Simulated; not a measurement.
Input, command and steps of a relaxation.

```yaml
crystal:
  lattice:
    - [4.8271903445, 4.8271903445, -6.4763045098]
    - [-4.8271903445, 4.8271903445, 6.4763045098]
    - [4.8271903445, -4.8271903445, 6.4763045098]
  atoms:
    - { symbol: Sn, position: [0.5, 0.375, 0.375], spin: 0.25 }
    - { symbol: Sn, position: [0.5, 0.625, 0.625] }
    - { symbol: Sn, position: [0.5, 0.875, 0.875] }
    - { symbol: Sn, position: [0.5, 0.125, 0.125] }
    - { symbol: Sn, position: [0.0, 0.875, 0.375] }
    - { symbol: Sn, position: [0.0, 0.125, 0.625] }
    - { symbol: Sn, position: [0.0, 0.375, 0.875] }
    - { symbol: Sn, position: [0.0, 0.625, 0.125] }
    - { symbol: Sn, position: [0.0, 0.0, 0.0] }
    - { symbol: Sn, position: [0.0, 0.25, 0.25] }
    - { symbol: Sn, position: [0.0, 0.5, 0.5] }
    - { symbol: Sn, position: [0.0, 0.75, 0.75] }
    - { symbol: Sn, position: [0.5, 0.5, 0.0], spin: 0.25 }
    - { symbol: Sn, position: [0.5, 0.75, 0.25], spin: 0.25 }
    - { symbol: Sn, position: [0.5, 0.0, 0.5] }
    - { symbol: Sn, position: [0.5, 0.25, 0.75] }
    - { symbol: "N", position: [0.5, 0.5282882616, 0.2217117384], spin: 0.25 }
    - { symbol: O, position: [0.5, 0.7782882616, 0.4717117384] }
    - { symbol: O, position: [0.5, 0.0282882616, 0.7217117384] }
    - { symbol: O, position: [0.5, 0.2782882616, 0.9717117384] }
    - { symbol: O, position: [0.0, 0.0282882616, 0.2217117384] }
    - { symbol: O, position: [0.0, 0.2782882616, 0.4717117384] }
    - { symbol: O, position: [0.0, 0.5282882616, 0.7217117384] }
    - { symbol: O, position: [0.0, 0.7782882616, 0.9717117384] }
    - { symbol: O, position: [0.5, 0.2217117384, 0.5282882616] }
    - { symbol: O, position: [0.5, 0.4717117384, 0.7782882616] }
    - { symbol: O, position: [0.5, 0.7217117384, 0.0282882616] }
    - { symbol: O, position: [0.5, 0.9717117384, 0.2782882616] }
    - { symbol: O, position: [0.0, 0.7217117384, 0.5282882616] }
    - { symbol: O, position: [0.0, 0.9717117384, 0.7782882616] }
    - { symbol: O, position: [0.0, 0.2217117384, 0.0282882616] }
    - { symbol: O, position: [0.0, 0.4717117384, 0.2782882616] }
    - { symbol: O, position: [0.3065765231, 0.1532882616, 0.1532882616] }
    - { symbol: O, position: [0.3065765231, 0.4032882616, 0.4032882616] }
    - { symbol: O, position: [0.3065765231, 0.6532882616, 0.6532882616] }
    - { symbol: O, position: [0.3065765231, 0.9032882616, 0.9032882616] }
    - { symbol: O, position: [0.8065765231, 0.6532882616, 0.1532882616] }
    - { symbol: O, position: [0.8065765231, 0.9032882616, 0.4032882616] }
    - { symbol: O, position: [0.8065765231, 0.1532882616, 0.6532882616] }
    - { symbol: O, position: [0.8065765231, 0.4032882616, 0.9032882616] }
    - { symbol: O, position: [0.6934234769, 0.3467117384, 0.3467117384] }
    - { symbol: O, position: [0.6934234769, 0.5967117384, 0.5967117384] }
    - { symbol: O, position: [0.6934234769, 0.8467117384, 0.8467117384] }
    - { symbol: O, position: [0.6934234769, 0.0967117384, 0.0967117384] }
    - { symbol: O, position: [0.1934234769, 0.8467117384, 0.3467117384] }
    - { symbol: O, position: [0.1934234769, 0.0967117384, 0.5967117384] }
    - { symbol: O, position: [0.1934234769, 0.3467117384, 0.8467117384] }
    - { symbol: O, position: [0.1934234769, 0.5967117384, 0.0967117384] }
  host:
    lattice:
      - [4.8271903445, 0.0, 0.0]
      - [0.0, 4.8271903445, 0.0]
      - [0.0, 0.0, 3.2381522549]
    atoms:
      - { symbol: Sn, position: [0.5, 0.5, 0.5] }
      - { symbol: Sn, position: [0.0, 0.0, 0.0] }
      - { symbol: O, position: [0.1934234769, 0.8065765231, 0.5] }
      - { symbol: O, position: [0.8065765231, 0.1934234769, 0.5] }
      - { symbol: O, position: [0.3065765231, 0.3065765231, 0.0] }
      - { symbol: O, position: [0.6934234769, 0.6934234769, 0.0] }
basis:
  ecutwfc: 420
  xc_grid: 2
kpoints:
  mp_grid: { grid: [2, 2, 2], shift: [0.5, 0.5, 0.5] }
hamiltonian:
  xc: pbe
scf:
  occupations: { method: gaussian, width: 0.01 }
output:
  forces: true
  stress: false
  eigenvalues: true
  populations: true
  charged_corrections:
    defect_position: [0.5, 0.52828826, 0.22171174]
    epsilon: [[14.0248, 0.0, 0.0], [0.0, 14.0248, 0.0], [0.0, 0.0, 10.8937]]
  write_density: true
  write_potential: true
  elf: true
  volumetric_format: npy
magnetization:
  spin_polarized: true
relax:
  adjacent_minimum: "off"
  f_tol: 0.025
  max_steps: 45
```

```bash
dft run input.yaml --threads 4 --pin off --max-ram 6144MiB --backend cpu --events-out ev --progress --plain --runs-dir out
```

All numbers below come from an electronic-structure code, DFT PBE, scalar-relativistic, plane waves, PAW.

The cell holds a point defect: N on a O site (f), neutral.

Of 4 frames 4 are shown, positions in Å and forces in eV/Å; the SCF threshold varies from step to step.

```xyz
48
Lattice="4.8272 4.8272 -6.4763 -4.8272 4.8272 6.4763 4.8272 -4.8272 6.4763" Properties=species:S:1:pos:R:3:forces:R:3 pbc="T T T" step=1 free_energy_over_end_meV_per_atom=1.24
Sn    2.4136    2.4136    1.6191    0.5087   -0.5087    0.0000
Sn    2.4136    2.4136    4.8572   -0.0502    0.0502    0.0417
Sn    2.4136    2.4136    8.0954    0.0616   -0.0616    0.0000
Sn    2.4136    2.4136   -1.6191   -0.0502    0.0502   -0.0417
Sn   -2.4136    2.4136    8.0954    0.0313    0.1444    0.0000
Sn    2.4136   -2.4136    4.8572    0.0153   -0.0153    0.0000
Sn    2.4136   -2.4136    8.0954   -0.1444   -0.0313    0.0000
Sn   -2.4136    2.4136    4.8572    0.0153   -0.0153    0.0000
Sn    0.0000    0.0000    0.0000    0.0035   -0.0347   -0.0357
Sn    0.0000    0.0000    3.2382    0.0035   -0.0347    0.0357
Sn    0.0000    0.0000    6.4763    0.0347   -0.0035   -0.0357
Sn    0.0000    0.0000    9.7145    0.0347   -0.0035    0.0357
Sn    0.0000    4.8272    0.0000   -0.2850    0.2850   -0.6102
Sn    0.0000    4.8272    3.2382   -0.2850    0.2850    0.6102
Sn    4.8272    0.0000    0.0000    0.0552   -0.0552   -0.0442
Sn    4.8272    0.0000    3.2382    0.0552   -0.0552    0.0442
N     0.9337    3.8935    1.6191    0.2841   -0.2841    0.0000
O     0.9337    3.8935    4.8572    0.0065   -0.0065    0.1915
O     5.7609   -0.9337    1.6191   -0.0084    0.0084    0.0000
O     5.7609   -0.9337    4.8572    0.0065   -0.0065   -0.1915
O     0.9337   -0.9337    1.6191    0.0013    0.0007    0.0000
O     0.9337   -0.9337    4.8572    0.0247   -0.0247    0.0000
O     0.9337   -0.9337    8.0954   -0.0007   -0.0013    0.0000
O     0.9337   -0.9337   11.3335    0.0247   -0.0247    0.0000
O     3.8935    0.9337    1.6191   -0.0320    0.0320    0.0000
O     3.8935    0.9337    4.8572    0.0079   -0.0079    0.0188
O    -0.9337    5.7609    1.6191   -0.3555    0.3555    0.0000
O    -0.9337    5.7609    4.8572    0.0079   -0.0079   -0.0188
O    -0.9337    0.9337    8.0954   -0.0601   -0.0162    0.0000
O    -0.9337    0.9337   11.3335   -0.0101    0.0101    0.0000
O    -0.9337    0.9337    1.6191    0.0162    0.0601    0.0000
O    -0.9337    0.9337    4.8572   -0.0101    0.0101    0.0000
O     1.4799    1.4799    0.0000   -0.0718   -0.1146   -0.0908
O     1.4799    1.4799    3.2382   -0.0718   -0.1146    0.0908
O     1.4799    1.4799    6.4763   -0.0326   -0.0266   -0.0150
O     1.4799    1.4799    9.7145   -0.0326   -0.0266    0.0150
O     1.4799    6.3071    0.0000    0.0866    0.0701    0.0527
O     1.4799    6.3071    3.2382    0.0866    0.0701   -0.0527
O     6.3071    1.4799    0.0000    0.0049    0.0121    0.0026
O     6.3071    1.4799    3.2382    0.0049    0.0121   -0.0026
O     3.3473    3.3473    0.0000    0.1146    0.0718   -0.0908
O     3.3473    3.3473    3.2382    0.1146    0.0718    0.0908
O     3.3473    3.3473    6.4763    0.0266    0.0326   -0.0150
O     3.3473    3.3473   -3.2382    0.0266    0.0326    0.0150
O    -1.4799    3.3473    6.4763   -0.0121   -0.0049    0.0026
O     3.3473   -1.4799    3.2382   -0.0121   -0.0049   -0.0026
O     3.3473   -1.4799    6.4763   -0.0701   -0.0866    0.0527
O    -1.4799    3.3473    3.2382   -0.0701   -0.0866   -0.0527
48
Lattice="4.8272 4.8272 -6.4763 -4.8272 4.8272 6.4763 4.8272 -4.8272 6.4763" Properties=species:S:1:pos:R:3:forces:R:3 pbc="T T T" step=2 free_energy_over_end_meV_per_atom=0.11
Sn    2.4447    2.3825    1.6191    0.1130   -0.1130    0.0000
Sn    2.4088    2.4184    4.8596   -0.0490    0.0490   -0.0499
Sn    2.4043    2.4229    8.0954    0.0482   -0.0482    0.0000
Sn    2.4088    2.4184   -1.6214   -0.0490    0.0490    0.0499
Sn   -2.4082    2.4256    8.0954    0.0035    0.0117    0.0000
Sn    2.4150   -2.4150    4.8572   -0.0010    0.0010    0.0000
Sn    2.4016   -2.4190    8.0954   -0.0117   -0.0035    0.0000
Sn   -2.4122    2.4122    4.8572   -0.0010    0.0010    0.0000
Sn   -0.0003   -0.0022   -0.0017    0.0090    0.0068    0.0088
Sn   -0.0003   -0.0022    3.2398    0.0090    0.0068   -0.0088
Sn    0.0022    0.0003    6.4746   -0.0068   -0.0090    0.0088
Sn    0.0022    0.0003    9.7161   -0.0068   -0.0090   -0.0088
Sn   -0.0140    4.8412   -0.0115   -0.0835    0.0835   -0.0480
Sn   -0.0140    4.8412    3.2497   -0.0835    0.0835    0.0480
Sn    4.8306   -0.0034   -0.0036    0.0609   -0.0609   -0.0189
Sn    4.8306   -0.0034    3.2417    0.0609   -0.0609    0.0189
N     0.9489    3.8782    1.6191   -0.0232    0.0232    0.0000
O     0.9312    3.8960    4.8627   -0.0064    0.0064    0.0647
O     5.7568   -0.9296    1.6191    0.0597   -0.0597    0.0000
O     5.7584   -0.9312    4.8518   -0.0064    0.0064   -0.0647
O     0.9340   -0.9299    1.6191    0.0093   -0.0136    0.0000
O     0.9363   -0.9363    4.8572   -0.0026    0.0026    0.0000
O     0.9299   -0.9340    8.0954    0.0136   -0.0093    0.0000
O     0.9363   -0.9363   11.3335   -0.0026    0.0026    0.0000
O     3.9107    0.9165    1.6191   -0.1329    0.1329    0.0000
O     3.8865    0.9407    4.8475    0.0744   -0.0744    0.1024
O    -0.9539    5.7811    1.6191   -0.0392    0.0392    0.0000
O    -0.9407    5.7679    4.8670    0.0744   -0.0744   -0.1024
O    -0.9418    0.9286    8.0954   -0.0147   -0.0014    0.0000
O    -0.9334    0.9334   11.3335   -0.0127    0.0127    0.0000
O    -0.9286    0.9418    1.6191    0.0014    0.0147    0.0000
O    -0.9334    0.9334    4.8572   -0.0127    0.0127    0.0000
O     1.4907    1.4620   -0.0057   -0.0061   -0.0043   -0.0348
O     1.4907    1.4620    3.2439   -0.0061   -0.0043    0.0348
O     1.4733    1.4849    6.4765   -0.0113   -0.0078   -0.0237
O     1.4733    1.4849    9.7142   -0.0113   -0.0078    0.0237
O     1.4816    6.3153    0.0054   -0.0003   -0.0064   -0.0185
O     1.4816    6.3153    3.2327   -0.0003   -0.0064    0.0185
O     6.3050    1.4782   -0.0040   -0.0151   -0.0188    0.0243
O     6.3050    1.4782    3.2421   -0.0151   -0.0188   -0.0243
O     3.3652    3.3365   -0.0057    0.0043    0.0061   -0.0348
O     3.3652    3.3365    3.2439    0.0043    0.0061    0.0348
O     3.3423    3.3539    6.4765    0.0078    0.0113   -0.0237
O     3.3423    3.3539   -3.2384    0.0078    0.0113    0.0237
O    -1.4782    3.3493    6.4723    0.0188    0.0151    0.0243
O     3.3490   -1.4779    3.2421    0.0188    0.0151   -0.0243
O     3.3391   -1.4816    6.4818    0.0064    0.0003   -0.0185
O    -1.4881    3.3456    3.2327    0.0064    0.0003    0.0185
48
Lattice="4.8272 4.8272 -6.4763 -4.8272 4.8272 6.4763 4.8272 -4.8272 6.4763" Properties=species:S:1:pos:R:3:forces:R:3 pbc="T T T" step=3 free_energy_over_end_meV_per_atom=0.01
Sn    2.4476    2.3795    1.6191    0.0078   -0.0078    0.0000
Sn    2.4077    2.4195    4.8583   -0.0293    0.0293   -0.0189
Sn    2.4079    2.4193    8.0954    0.0211   -0.0211    0.0000
Sn    2.4077    2.4195   -1.6201   -0.0293    0.0293    0.0189
Sn   -2.4090    2.4260    8.0954   -0.0004   -0.0034    0.0000
Sn    2.4143   -2.4143    4.8572   -0.0013    0.0013    0.0000
Sn    2.4012   -2.4182    8.0954    0.0034    0.0004    0.0000
Sn   -2.4129    2.4129    4.8572   -0.0013    0.0013    0.0000
Sn   -0.0004   -0.0014   -0.0016   -0.0051    0.0025   -0.0015
Sn   -0.0004   -0.0014    3.2397   -0.0051    0.0025    0.0015
Sn    0.0014    0.0004    6.4747   -0.0025    0.0051   -0.0015
Sn    0.0014    0.0004    9.7160   -0.0025    0.0051    0.0015
Sn   -0.0177    4.8449   -0.0139   -0.0182    0.0182   -0.0069
Sn   -0.0177    4.8449    3.2520   -0.0182    0.0182    0.0069
Sn    4.8336   -0.0064   -0.0007    0.0371   -0.0371   -0.0461
Sn    4.8336   -0.0064    3.2388    0.0371   -0.0371    0.0461
N     0.9476    3.8796    1.6191   -0.0154    0.0154    0.0000
O     0.9303    3.8969    4.8663    0.0138   -0.0138    0.0121
O     5.7631   -0.9359    1.6191   -0.0260    0.0260    0.0000
O     5.7575   -0.9303    4.8482    0.0138   -0.0138   -0.0121
O     0.9338   -0.9300    1.6191   -0.0006   -0.0032    0.0000
O     0.9356   -0.9356    4.8572    0.0047   -0.0047    0.0000
O     0.9300   -0.9338    8.0954    0.0032    0.0006    0.0000
O     0.9356   -0.9356   11.3335    0.0047   -0.0047    0.0000
O     3.9076    0.9196    1.6191   -0.0193    0.0193    0.0000
O     3.8888    0.9384    4.8479    0.0191   -0.0191    0.0474
O    -0.9555    5.7827    1.6191   -0.0107    0.0107    0.0000
O    -0.9384    5.7656    4.8666    0.0191   -0.0191   -0.0474
O    -0.9456    0.9266    8.0954    0.0042   -0.0079    0.0000
O    -0.9345    0.9345   11.3335   -0.0053    0.0053    0.0000
O    -0.9266    0.9456    1.6191    0.0079   -0.0042    0.0000
O    -0.9345    0.9345    4.8572   -0.0053    0.0053    0.0000
O     1.4910    1.4609   -0.0074    0.0061    0.0094   -0.0082
O     1.4910    1.4609    3.2456    0.0061    0.0094    0.0082
O     1.4730    1.4842    6.4746   -0.0014   -0.0062   -0.0015
O     1.4730    1.4842    9.7161   -0.0014   -0.0062    0.0015
O     1.4807    6.3160    0.0043    0.0015   -0.0006   -0.0061
O     1.4807    6.3160    3.2338    0.0015   -0.0006    0.0061
O     6.3053    1.4767   -0.0023   -0.0111   -0.0070    0.0191
O     6.3053    1.4767    3.2404   -0.0111   -0.0070   -0.0191
O     3.3663    3.3362   -0.0074   -0.0094   -0.0061   -0.0082
O     3.3663    3.3362    3.2456   -0.0094   -0.0061    0.0082
O     3.3430    3.3541    6.4746    0.0062    0.0014   -0.0015
O     3.3430    3.3541   -3.2365    0.0062    0.0014    0.0015
O    -1.4767    3.3491    6.4740    0.0070    0.0111    0.0191
O     3.3505   -1.4781    3.2404    0.0070    0.0111   -0.0191
O     3.3383   -1.4807    6.4806    0.0006   -0.0015   -0.0061
O    -1.4888    3.3464    3.2338    0.0006   -0.0015    0.0061
48
Lattice="4.8272 4.8272 -6.4763 -4.8272 4.8272 6.4763 4.8272 -4.8272 6.4763" Properties=species:S:1:pos:R:3:forces:R:3 pbc="T T T" step=4 free_energy_over_end_meV_per_atom=0.00
Sn    2.4479    2.3793    1.6191    0.0110   -0.0110    0.0000
Sn    2.4068    2.4204    4.8577   -0.0015    0.0015    0.0051
Sn    2.4086    2.4186    8.0954   -0.0043    0.0043    0.0000
Sn    2.4068    2.4204   -1.6195   -0.0015    0.0015   -0.0051
Sn   -2.4093    2.4254    8.0954    0.0023    0.0047    0.0000
Sn    2.4140   -2.4140    4.8572   -0.0010    0.0010    0.0000
Sn    2.4018   -2.4179    8.0954   -0.0047   -0.0023    0.0000
Sn   -2.4132    2.4132    4.8572   -0.0010    0.0010    0.0000
Sn   -0.0006   -0.0011   -0.0017    0.0020   -0.0005    0.0014
Sn   -0.0006   -0.0011    3.2399    0.0020   -0.0005   -0.0014
Sn    0.0011    0.0006    6.4746    0.0005   -0.0020    0.0014
Sn    0.0011    0.0006    9.7162    0.0005   -0.0020   -0.0014
Sn   -0.0188    4.8460   -0.0136    0.0002   -0.0002    0.0099
Sn   -0.0188    4.8460    3.2517    0.0002   -0.0002   -0.0099
Sn    4.8356   -0.0084   -0.0025   -0.0037    0.0037    0.0034
Sn    4.8356   -0.0084    3.2407   -0.0037    0.0037   -0.0034
N     0.9469    3.8802    1.6191   -0.0106    0.0106    0.0000
O     0.9312    3.8960    4.8660    0.0012   -0.0012   -0.0002
O     5.7622   -0.9350    1.6191    0.0096   -0.0096    0.0000
O     5.7584   -0.9312    4.8485    0.0012   -0.0012    0.0002
O     0.9331   -0.9308    1.6191   -0.0003    0.0015    0.0000
O     0.9357   -0.9357    4.8572    0.0001   -0.0001    0.0000
O     0.9308   -0.9331    8.0954   -0.0015    0.0003    0.0000
O     0.9357   -0.9357   11.3335    0.0001   -0.0001    0.0000
O     3.9074    0.9198    1.6191   -0.0022    0.0022    0.0000
O     3.8897    0.9375    4.8515    0.0014   -0.0014   -0.0039
O    -0.9564    5.7835    1.6191    0.0026   -0.0026    0.0000
O    -0.9375    5.7647    4.8630    0.0014   -0.0014    0.0039
O    -0.9461    0.9253    8.0954   -0.0010   -0.0008    0.0000
O    -0.9350    0.9350   11.3335   -0.0002    0.0002    0.0000
O    -0.9253    0.9461    1.6191    0.0008    0.0010    0.0000
O    -0.9350    0.9350    4.8572   -0.0002    0.0002    0.0000
O     1.4907    1.4619   -0.0082   -0.0005   -0.0026    0.0010
O     1.4907    1.4619    3.2464   -0.0005   -0.0026   -0.0010
O     1.4733    1.4836    6.4745   -0.0011    0.0021   -0.0019
O     1.4733    1.4836    9.7162   -0.0011    0.0021    0.0019
O     1.4809    6.3159    0.0037    0.0025   -0.0002    0.0010
O     1.4809    6.3159    3.2344    0.0025   -0.0002   -0.0010
O     6.3049    1.4764   -0.0008   -0.0004    0.0010   -0.0057
O     6.3049    1.4764    3.2389   -0.0004    0.0010    0.0057
O     3.3653    3.3365   -0.0082    0.0026    0.0005    0.0010
O     3.3653    3.3365    3.2464    0.0026    0.0005   -0.0010
O     3.3435    3.3539    6.4745   -0.0021    0.0011   -0.0019
O     3.3435    3.3539   -3.2364   -0.0021    0.0011    0.0019
O    -1.4764    3.3495    6.4755   -0.0010    0.0004   -0.0057
O     3.3508   -1.4777    3.2389   -0.0010    0.0004    0.0057
O     3.3385   -1.4809    6.4800    0.0002   -0.0025    0.0010
O    -1.4887    3.3463    3.2344    0.0002   -0.0025   -0.0010
```

It took 3.7 min on 4 threads of Arm Neoverse V2 (shared host), peak memory 3.2 GiB.